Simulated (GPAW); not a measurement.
# Zn2SeS (P-4m2) in GPAW: further runs

Runs on Zn2SeS. Level: PBEsol. Tasks: relaxation of cell and atoms.

All numbers are computed with GPAW 26.7.0; they aren't measurements. Logs are shortened: lines on timing, memory, paths and dates and some standing lists are left out, and cuts for length are marked. The log counts tension as positive stress, the text compression.

### 1 Starting point

Symmetry: P-4m2, No. 115, tetragonal system. Conventional cell: a = 3.909 Å, b = 3.909 Å, c = 5.522 Å, α = 90.00°, β = 90.00°, γ = 90.00°. Se (site symmetry -4m2) is surrounded by 4 Zn at 2.44 Å. Around Zn (site symmetry 2mm) lie 2 S at 2.35 Å and 2 Se at 2.44 Å. S (site symmetry -4m2) is surrounded by 4 Zn at 2.35 Å.

The cell comes from a database or a generator and needn't be the stable form of this composition.

### 2 Relaxation of cell and atoms, PBEsol

Contents of run.py:

```python
from ase import Atoms
from ase.filters import FrechetCellFilter
from ase.io import write
from ase.optimize import BFGS
from gpaw import GPAW, PW, setup_paths

setup_paths.insert(0, '.')

atoms = Atoms(['Se', 'Zn', 'Zn', 'S'],
              cell=[[3.90928706, 0.0, 0.0],
                    [0.0, 3.90928706, 0.0],
                    [0.0, 0.0, 5.52211514]],
              scaled_positions=[[0.0, 0.0, 0.5],
                                [0.0, 0.5, 0.23693637],
                                [0.5, 0.0, 0.76306363],
                                [0.5, 0.5, 0.0]],
              pbc=True)

calc = GPAW(mode=PW(600),
            xc='PBEsol',
            kpts={'size': (5, 5, 4), 'gamma': True},
            occupations={'name': 'fermi-dirac', 'width': 0.05},
            nbands=31,
            convergence={'density': 1e-05, 'forces': 0.0001},
            maxiter=150,
            txt='gpaw.txt')
atoms.calc = calc
opt = BFGS(FrechetCellFilter(atoms), trajectory='relax.traj', logfile='-')
done = opt.run(fmax=0.02, steps=60)
calc.write('gs.gpw')
write('result.traj', atoms)
print('Converged:', done)
print('Cell:', atoms.cell.cellpar().round(4))
print('Volume:', round(atoms.get_volume(), 4))
print(atoms.get_scaled_positions().round(5))
```

Potentials or basis: PAW data sets generated in the run's folder for this functional, pw.

Started as:

```
gpaw-setup -f PBEsol S Se Zn
OMP_NUM_THREADS=1 python run.py
```

gpaw.txt:

```text
__  _  _
 | _ |_)|_||  |
 |__||  | ||/\| - 26.7.0

Input parameters:
  mode=PW(ecut=600.0),
  convergence={'density': 1e-05, 'forces': 0.0001},
  kpts=MonkhorstPack(size=(5, 5, 4), gamma=True),
  maxiter=150,
  nbands=31,
  occupations=Occupations(name='fermi-dirac', width=0.05),
  xc=XC(name='PBEsol')

Diagonalizing LCAO Hamiltonian
Converting LCAO to pw mode
   .---------.
  /|         |
 * |         |
 | |         |
 | |  Zn     |
 | |         |
 Sen         |
 | .---------.
 |/    S    /
 *---------*

Atoms  # Å, Bohr magnetons
|   | symbol |        x |        y |        z |    initial magnetic moments |
|---|--------|----------|----------|----------|-----------------------------|
| 0 |     Se | 0.000000 | 0.000000 | 2.761058 | ( 0.0000,  0.0000,  0.0000) |
| 1 |     Zn | 0.000000 | 1.954644 | 1.308390 | ( 0.0000,  0.0000,  0.0000) |
| 2 |     Zn | 1.954644 | 0.000000 | 4.213725 | ( 0.0000,  0.0000,  0.0000) |
| 3 |      S | 1.954644 | 1.954644 | 0.000000 | ( 0.0000,  0.0000,  0.0000) |

Unit cell  # Å
| periodic |        x |        y |        z |  lengths |    angles |
|----------|----------|----------|----------|----------|-----------|
|      yes | 3.909287 | 0.000000 | 0.000000 | 3.909287 | 90.000000 |
|      yes | 0.000000 | 3.909287 | 0.000000 | 3.909287 | 90.000000 |
|      yes | 0.000000 | 0.000000 | 5.522115 | 5.522115 | 90.000000 |

Number of symmetries: 8
Symmetry operations  # r_c * U_cc + t_c -> r_c
|   | kind |            matrix            |
|---|------|------------------------------|
| 0 |  E   |  1, 0, 0,  0, 1, 0,  0, 0, 1 |
| 1 |  σ   |  1, 0, 0,  0,-1, 0,  0, 0, 1 |
| 2 |  C2  |  0, 1, 0,  1, 0, 0,  0, 0,-1 |
| 3 |  S4  |  0, 1, 0, -1, 0, 0,  0, 0,-1 |
| 4 |  S4  |  0,-1, 0,  1, 0, 0,  0, 0,-1 |
| 5 |  C2  |  0,-1, 0, -1, 0, 0,  0, 0,-1 |
| 6 |  σ   | -1, 0, 0,  0, 1, 0,  0, 0, 1 |
| 7 |  C2  | -1, 0, 0,  0,-1, 0,  0, 0, 1 |

BZ-sampling:
  Number of BZ points: 100
  Number of IBZ points: 18

  Monkhorst-Pack size: [5, 5, 4]
  Monkhorst-Pack shift: [0.0, 0.0, 0.125]

K-points  # in reciprocal-cell coordinates
|     |                                coordinates |     weight |
|-----|--------------------------------------------|------------|
|   0 | (  0.00000000,   0.00000000,   0.00000000) | 0.01000000 |
|   1 | (  0.00000000,   0.00000000,   0.25000000) | 0.02000000 |
|   2 | (  0.00000000,   0.00000000,   0.50000000) | 0.01000000 |
|   3 | (  0.20000000,   0.00000000,   0.00000000) | 0.04000000 |
|   4 | (  0.20000000,   0.00000000,   0.25000000) | 0.08000000 |
|   5 | (  0.20000000,   0.00000000,   0.50000000) | 0.04000000 |
|   6 | (  0.20000000,   0.20000000,   0.00000000) | 0.04000000 |
|   7 | (  0.20000000,   0.20000000,   0.25000000) | 0.08000000 |
|   8 | (  0.20000000,   0.20000000,   0.50000000) | 0.04000000 |
|   9 | (  0.40000000,   0.00000000,   0.00000000) | 0.04000000 |
| ... |                                            |            |
|  17 | (  0.40000000,   0.40000000,   0.50000000) | 0.04000000 |
[... 167 lines left out ...]
Fermi level: 4.584
Eigenvalues  # (at kpt = [0.000, 0.000, 0.000])
| band index |      eig [eV] | occ [0-2] |
|------------|---------------|-----------|
|          0 |        -9.476 |     2.000 |
|        ... |               |           |
|         10 |        -2.214 |     2.000 |
|         11 |        -2.071 |     2.000 |
|         12 |        -0.945 |     2.000 |
|         13 |         1.472 |     2.000 |
|         14 |         1.472 |     2.000 |
|         15 |         3.753 |     2.000 |
[... 8 lines left out ...]
|         24 |        14.415 |     0.000 |
|         25 |        14.521 |     0.000 |
|        ... |               |           |
|         30 |        17.437 |     0.000 |

Gap: 1.488 eV
Transition (v -> c):
  (s=0, k=0, n=17, [0.00, 0.00, 0.00]) -> (s=0, k=0, n=18, [0.00, 0.00, 0.00])
No difference between direct/indirect transitions

Stress tensor  # eV/Ang^3
|         x |        y |         z |
|-----------|----------|-----------|
|  0.007256 | 0.000000 | -0.000000 |
|  0.000000 | 0.007256 |  0.000000 |
| -0.000000 | 0.000000 |  0.007744 |

Forces  # eV/Ang
|        x |       y |        z |
|----------|---------|----------|
|  0.00000 | 0.00000 |  0.00000 |  # Se   0
|  0.00000 | 0.00000 | -0.00070 |  # Zn   1
| -0.00000 | 0.00000 |  0.00070 |  # Zn   2
|  0.00000 | 0.00000 |  0.00000 |  # S    3

Interpolating wave functions to new cell

            Zn

       SeZn

              S

Atoms  # Å, Bohr magnetons
|   | symbol |        x |        y |        z |    initial magnetic moments |
|---|--------|----------|----------|----------|-----------------------------|
| 0 |     Se | 0.000000 | 0.000000 | 2.759447 | ( 0.0000,  0.0000,  0.0000) |
| 1 |     Zn | 0.000000 | 1.953575 | 1.307617 | ( 0.0000,  0.0000,  0.0000) |
| 2 |     Zn | 1.953575 | 0.000000 | 4.211277 | ( 0.0000,  0.0000,  0.0000) |
| 3 |      S | 1.953575 | 1.953575 | 0.000000 | ( 0.0000,  0.0000,  0.0000) |

Unit cell  # Å
| periodic |        x |        y |        z |  lengths |    angles |
|----------|----------|----------|----------|----------|-----------|
|      yes | 3.907150 | 0.000000 | 0.000000 | 3.907150 | 90.000000 |
|      yes | 0.000000 | 3.907150 | 0.000000 | 3.907150 | 90.000000 |
|      yes | 0.000000 | 0.000000 | 5.518894 | 5.518894 | 90.000000 |

Number of symmetries: 8
Symmetry operations  # r_c * U_cc + t_c -> r_c
|   | kind |            matrix            |
|---|------|------------------------------|
| 0 |  E   |  1, 0, 0,  0, 1, 0,  0, 0, 1 |
| 1 |  σ   |  1, 0, 0,  0,-1, 0,  0, 0, 1 |
| 2 |  C2  |  0, 1, 0,  1, 0, 0,  0, 0,-1 |
| 3 |  S4  |  0, 1, 0, -1, 0, 0,  0, 0,-1 |
| 4 |  S4  |  0,-1, 0,  1, 0, 0,  0, 0,-1 |
| 5 |  C2  |  0,-1, 0, -1, 0, 0,  0, 0,-1 |
| 6 |  σ   | -1, 0, 0,  0, 1, 0,  0, 0, 1 |
| 7 |  C2  | -1, 0, 0,  0,-1, 0,  0, 0, 1 |

BZ-sampling:
  Number of BZ points: 100
  Number of IBZ points: 18

  Monkhorst-Pack size: [5, 5, 4]
  Monkhorst-Pack shift: [0.0, 0.0, 0.125]

K-points  # in reciprocal-cell coordinates
|     |                                coordinates |     weight |
|-----|--------------------------------------------|------------|
|   0 | (  0.00000000,   0.00000000,   0.00000000) | 0.01000000 |
|   1 | (  0.00000000,   0.00000000,   0.25000000) | 0.02000000 |
|   2 | (  0.00000000,   0.00000000,   0.50000000) | 0.01000000 |
|   3 | (  0.20000000,   0.00000000,   0.00000000) | 0.04000000 |
|   4 | (  0.20000000,   0.00000000,   0.25000000) | 0.08000000 |
|   5 | (  0.20000000,   0.00000000,   0.50000000) | 0.04000000 |
|   6 | (  0.20000000,   0.20000000,   0.00000000) | 0.04000000 |
|   7 | (  0.20000000,   0.20000000,   0.25000000) | 0.08000000 |
|   8 | (  0.20000000,   0.20000000,   0.50000000) | 0.04000000 |
|   9 | (  0.40000000,   0.00000000,   0.00000000) | 0.04000000 |
| ... |                                            |            |
|  17 | (  0.40000000,   0.40000000,   0.50000000) | 0.04000000 |
[... 164 lines left out ...]
Fermi level: 4.606
Eigenvalues  # (at kpt = [0.000, 0.000, 0.000])
| band index |      eig [eV] | occ [0-2] |
|------------|---------------|-----------|
|          0 |        -9.469 |     2.000 |
|        ... |               |           |
|         10 |        -2.200 |     2.000 |
|         11 |        -2.057 |     2.000 |
|         12 |        -0.934 |     2.000 |
|         13 |         1.484 |     2.000 |
|         14 |         1.484 |     2.000 |
|         15 |         3.771 |     2.000 |
[... 8 lines left out ...]
|         24 |        14.441 |     0.000 |
|         25 |        14.552 |     0.000 |
|        ... |               |           |
|         30 |        17.459 |     0.000 |

Gap: 1.494 eV
Transition (v -> c):
  (s=0, k=0, n=17, [0.00, 0.00, 0.00]) -> (s=0, k=0, n=18, [0.00, 0.00, 0.00])
No difference between direct/indirect transitions

Stress tensor  # eV/Ang^3
|        x |        y |        z |
|----------|----------|----------|
| 0.006558 | 0.000000 | 0.000000 |
| 0.000000 | 0.006558 | 0.000000 |
| 0.000000 | 0.000000 | 0.007040 |

Forces  # eV/Ang
|       x |       y |        z |
|---------|---------|----------|
| 0.00000 | 0.00000 |  0.00000 |  # Se   0
| 0.00000 | 0.00000 | -0.00150 |  # Zn   1
| 0.00000 | 0.00000 |  0.00150 |  # Zn   2
| 0.00000 | 0.00000 |  0.00000 |  # S    3

Interpolating wave functions to new cell

            Zn

       SeZn

              S

Atoms  # Å, Bohr magnetons
|   | symbol |         x |        y |         z |    initial magnetic moments |
|---|--------|-----------|----------|-----------|-----------------------------|
| 0 |     Se | -0.000000 | 0.000000 |  2.744229 | ( 0.0000,  0.0000,  0.0000) |
| 1 |     Zn | -0.000000 | 1.943537 |  1.300184 | ( 0.0000,  0.0000,  0.0000) |
| 2 |     Zn |  1.943537 | 0.000000 |  4.188274 | ( 0.0000,  0.0000,  0.0000) |
| 3 |      S |  1.943537 | 1.943537 | -0.000000 | ( 0.0000,  0.0000,  0.0000) |

Unit cell  # Å
| periodic |         x |         y |         z |  lengths |    angles |
|----------|-----------|-----------|-----------|----------|-----------|
|      yes |  3.887073 | -0.000000 | -0.000000 | 3.887073 | 90.000000 |
|      yes |  0.000000 |  3.887073 |  0.000000 | 3.887073 | 90.000000 |
|      yes | -0.000000 |  0.000000 |  5.488458 | 5.488458 | 90.000000 |

Number of symmetries: 8
Symmetry operations  # r_c * U_cc + t_c -> r_c
|   | kind |            matrix            |
|---|------|------------------------------|
| 0 |  E   |  1, 0, 0,  0, 1, 0,  0, 0, 1 |
| 1 |  σ   |  1, 0, 0,  0,-1, 0,  0, 0, 1 |
| 2 |  C2  |  0, 1, 0,  1, 0, 0,  0, 0,-1 |
| 3 |  S4  |  0, 1, 0, -1, 0, 0,  0, 0,-1 |
| 4 |  S4  |  0,-1, 0,  1, 0, 0,  0, 0,-1 |
| 5 |  C2  |  0,-1, 0, -1, 0, 0,  0, 0,-1 |
| 6 |  σ   | -1, 0, 0,  0, 1, 0,  0, 0, 1 |
| 7 |  C2  | -1, 0, 0,  0,-1, 0,  0, 0, 1 |

BZ-sampling:
  Number of BZ points: 100
  Number of IBZ points: 18

  Monkhorst-Pack size: [5, 5, 4]
  Monkhorst-Pack shift: [0.0, 0.0, 0.125]

K-points  # in reciprocal-cell coordinates
|     |                                coordinates |     weight |
|-----|--------------------------------------------|------------|
|   0 | (  0.00000000,   0.00000000,   0.00000000) | 0.01000000 |
|   1 | (  0.00000000,   0.00000000,   0.25000000) | 0.02000000 |
|   2 | (  0.00000000,   0.00000000,   0.50000000) | 0.01000000 |
|   3 | (  0.20000000,   0.00000000,   0.00000000) | 0.04000000 |
|   4 | (  0.20000000,   0.00000000,   0.25000000) | 0.08000000 |
|   5 | (  0.20000000,   0.00000000,   0.50000000) | 0.04000000 |
|   6 | (  0.20000000,   0.20000000,   0.00000000) | 0.04000000 |
|   7 | (  0.20000000,   0.20000000,   0.25000000) | 0.08000000 |
|   8 | (  0.20000000,   0.20000000,   0.50000000) | 0.04000000 |
|   9 | (  0.40000000,   0.00000000,   0.00000000) | 0.04000000 |
| ... |                                            |            |
|  17 | (  0.40000000,   0.40000000,   0.50000000) | 0.04000000 |
[... 166 lines left out ...]
Fermi level: 4.811
Eigenvalues  # (at kpt = [0.000, 0.000, 0.000])
| band index |      eig [eV] | occ [0-2] |
|------------|---------------|-----------|
|          0 |        -9.402 |     2.000 |
|        ... |               |           |
|         10 |        -2.069 |     2.000 |
|         11 |        -1.922 |     2.000 |
|         12 |        -0.823 |     2.000 |
|         13 |         1.600 |     2.000 |
|         14 |         1.600 |     2.000 |
|         15 |         3.947 |     2.000 |
[... 8 lines left out ...]
|         24 |        14.690 |     0.000 |
|         25 |        14.846 |     0.000 |
|        ... |               |           |
|         30 |        17.679 |     0.000 |

Gap: 1.557 eV
Transition (v -> c):
  (s=0, k=0, n=17, [0.00, 0.00, 0.00]) -> (s=0, k=0, n=18, [0.00, 0.00, 0.00])
No difference between direct/indirect transitions

Stress tensor  # eV/Ang^3
|         x |         y |         z |
|-----------|-----------|-----------|
| -0.000295 |  0.000000 | -0.000000 |
|  0.000000 | -0.000295 |  0.000000 |
| -0.000000 |  0.000000 |  0.000133 |

Forces  # eV/Ang
|        x |       y |        z |
|----------|---------|----------|
|  0.00000 | 0.00000 |  0.00000 |  # Se   0
| -0.00000 | 0.00000 | -0.00787 |  # Zn   1
|  0.00000 | 0.00000 |  0.00787 |  # Zn   2
|  0.00000 | 0.00000 |  0.00000 |  # S    3

# Writing to gs.gpw (mode='')
```

Run time: 2.2 min. Hardware: 1 thread of Arm Neoverse N1, shared host; peak memory 0.24 GiB.

Results:

```yaml
Free_energy: -14.4598 eV
Relaxed_volume: 20.73 Å³/atom
Relaxed_cell: a = 3.887 Å, b = 3.887 Å, c = 5.488 Å, α = 90.00°, β = 90.00°, γ = 90.00°
Space_group_after_relaxing_to_0.05_Å: P-4m2 (No. 115)
Energy_gained_by_relaxing: 1.3 meV/atom
Ionic_steps: 3
Pressure_after_relaxing: 0.0 GPa
Largest_force_after_relaxing: 0.008 eV/Å
Band_gap_on_the_k_mesh: 1.56 eV, direct
```

Forces in eV/Å, atoms in the order of the input:
```
Se   0.000  0.000  0.000
Zn   0.000  0.000 -0.008
Zn   0.000  0.000  0.008
S    0.000  0.000  0.000
```

Step by step:
| step | energy change (eV) | largest force (eV/Å) | pressure (GPa) | volume (Å³) |
| --- | --- | --- | --- | --- |
| 1 | 0.0000 | 0.0007 | -1.19 | 84.39 |
| 2 | -0.0010 | 0.0015 | -1.08 | 84.25 |
| 3 | -0.0051 | 0.0079 | 0.02 | 82.93 |

Final structure:
```yaml
crystal:
  lattice:
    - [3.88707, 0.00000, 0.00000]
    - [0.00000, 3.88707, 0.00000]
    - [0.00000, 0.00000, 5.48846]
  atoms:
    - { symbol: Se, position: [0.00000, 0.00000, 0.50000] }
    - { symbol: Zn, position: [0.00000, 0.50000, 0.23689] }
    - { symbol: Zn, position: [0.50000, 0.00000, 0.76311] }
    - { symbol: S, position: [0.50000, 0.50000, 0.00000] }
```

Caveat: the real-space grid changes only in steps as the cell moves.

[end of part 1 of 2]
